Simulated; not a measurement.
# SiC: Ge on a Si site

Theory: DFT PBE, scalar-relativistic, plane waves, PAW. Run with 420 eV cutoff, 2×2×2 k-mesh, shifted by half a step, Gaussian smearing of 0.01 eV, collinear spin in charge +1, -1 alone.

Host crystal, relaxed:

```cif
data_structure
_symmetry_space_group_name_H-M 'P 1'
_symmetry_Int_Tables_number 1
_cell_length_a 3.0969
_cell_length_b 3.0969
_cell_length_c 3.0969
_cell_angle_alpha 60.000
_cell_angle_beta 60.000
_cell_angle_gamma 60.000
_cell_volume 21.00
loop_
_atom_site_label
_atom_site_type_symbol
_atom_site_fract_x
_atom_site_fract_y
_atom_site_fract_z
_atom_site_occupancy
Si1 Si 0.25000 0.25000 0.25000 1
C1 C 0.00000 0.00000 0.00000 1
```

Supercell of 32 atoms, rows in host cell vectors: 1 1 -3; -3 1 1; 1 1 1. Atoms relax at the host's cell, keeping the symmetry that the supercell leaves at the site. The cell is small, so energies carry finite-size errors of tenths of an eV. The host's Kohn–Sham gap is 1.37 eV. Atoms are taken from and returned to the elements' standard states. Charged cells are corrected for image charges with the computed static dielectric tensor (mean 10.4) and aligned with the host's potential at far atoms (alignment terms reach 0.34 eV; the program doubts the alignment in some charges, where it is up to 0.34 eV). No band-filling term is added, and the Fermi level counts from the host's valence band top.

Defect: Ge on a Si site at (0.250, 0.250, 0.250) of the host cell.

Problem. What is the formation energy of the neutral defect?

Solution. 1.37 eV.

Problem. Does the neutral defect carry a moment, and how do its surroundings relax?

Solution. The neutral run had no spin polarisation, so a moment wasn't tested. The nearest neighbours before are 4 C at 1.90 Å; after relaxation the atoms near the site are 4 C at 1.97 Å; the largest move is 0.07 Å.

Problem. Charges +1, 0, -1 were computed. Which is stable where in the gap?

Solution. Among the charges computed the stable one is 0 at the valence band top and stays so across the gap. In charge +1, -1 the extra carrier would gain by moving to a band edge of the host, so it isn't bound in the gap. In charge +1, -1 the cell has partly filled bands: a level of the defect may be part filled, the carrier may sit in the host's bands, or levels may cross between the k points, so transitions that involve it are doubtful. Levels between neighbouring charges: (+1/0) -0.78 eV, (0/-1) 2.24 eV.

Timing: 7 of the runs behind this (inputs of 2 to 32 atoms) took 1.4 to 36 s of wall time each (median 2.5 s), on 1 to 4 threads of Arm Neoverse V1 (where recorded). Among them: PBE single point, 2.5 s on 4 threads; PBE relaxation (3 runs), 20 to 36 s each on 4 threads. Launch command of the longest: `dft run input.yaml --threads 4 --pin off --max-ram 6144MiB --backend cpu --events-out ev --progress --plain --runs-dir out`. This isn't a like-for-like benchmark. Some machines were shared with other jobs. The program was a development build.
